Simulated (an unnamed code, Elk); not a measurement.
AgI: computed DOS

```
Ag I
1.0
     0.00000    3.03350    3.03350
     3.03350    0.00000    3.03350
     3.03350    3.03350    0.00000
Ag I
1 1
Direct
  0.00000 0.00000 0.00000
  0.50000 0.50000 0.50000
```

The cell is COD entry 1509386, as deposited and not checked against the literature; nothing was relaxed.

No spin–orbit coupling, which matters for the heavy atoms here.

Level of theory: Elk 11.2.3 with local patches, DFT, PBE, all-electron APW+lo, Dirac cores, scalar-relativistic bands.

Numerical set-up: a Γ-centred 7×7×7 k mesh, Fermi–Dirac smearing of 0.0136 eV, R·Kmax = 8 on the mean sphere radius, lmax = 10, no spin polarisation; the unnamed code's LAPW agrees with Elk's plain run of this crystal within 0.15 eV in the gap (where the two part, Elk's levels and gaps are left out).

States per eV and cell, averaged over 0.4 eV, from -13.0 to 6.9 eV, with energies (bin centres) from the valence-band top; empty bins are left out. The partial columns, the largest 3 alone, are parts inside the muffin-tin spheres by angular momentum, or the part between the spheres (interstitial), summed over atoms of an element.

```csv
E (eV),total,Ag d,interstitial,I p
-12.9,0.91,0.00,0.18,0.00
-12.5,3.17,0.03,0.57,0.00
-12.1,1.05,0.01,0.18,0.00
-5.2,0.25,0.04,0.10,0.08
-4.8,1.88,0.43,0.69,0.59
-4.4,3.28,1.15,1.01,0.93
-4.0,5.69,3.17,1.21,1.19
-3.6,3.91,2.52,0.71,0.61
-3.3,6.16,5.51,0.48,0.12
-2.9,6.82,5.87,0.56,0.26
-2.5,3.32,2.12,0.49,0.50
-2.1,1.83,0.75,0.40,0.56
-1.7,2.06,0.69,0.47,0.77
-1.3,2.16,0.64,0.49,0.92
-1.0,1.88,0.57,0.40,0.82
-0.6,1.60,0.51,0.32,0.72
-0.2,0.65,0.21,0.12,0.31
0.2,0.02,0.01,0.00,0.01
1.0,0.04,0.00,0.02,0.00
1.4,0.14,0.00,0.06,0.01
1.7,0.26,0.00,0.11,0.03
2.1,0.42,0.01,0.17,0.05
2.5,0.67,0.02,0.26,0.10
2.9,1.06,0.03,0.41,0.17
3.3,1.44,0.04,0.61,0.21
3.7,1.01,0.02,0.49,0.12
4.1,0.14,0.00,0.07,0.01
4.4,0.15,0.00,0.08,0.02
4.8,0.85,0.02,0.46,0.10
5.2,1.40,0.03,0.78,0.14
5.6,1.77,0.08,1.06,0.14
6.0,1.59,0.08,0.96,0.09
6.4,1.52,0.05,0.88,0.12
6.8,2.12,0.07,1.19,0.25
```

(1) Which of the resolved shells contributes most in the top eV of the valence band?

(2) Where is the centre of the filled Ag d states between -15 eV and the top of the filled states?

## Answers

(1) I p, with 45 % of all states there; Ag d follows with 32 %.

(2) -3.08 eV from the valence-band top.

Wall time with 2 atoms in the input: unnamed code, 18 s on one thread (processor not recorded). Some hosts were shared, so times are rough. The unnamed code was a development build.
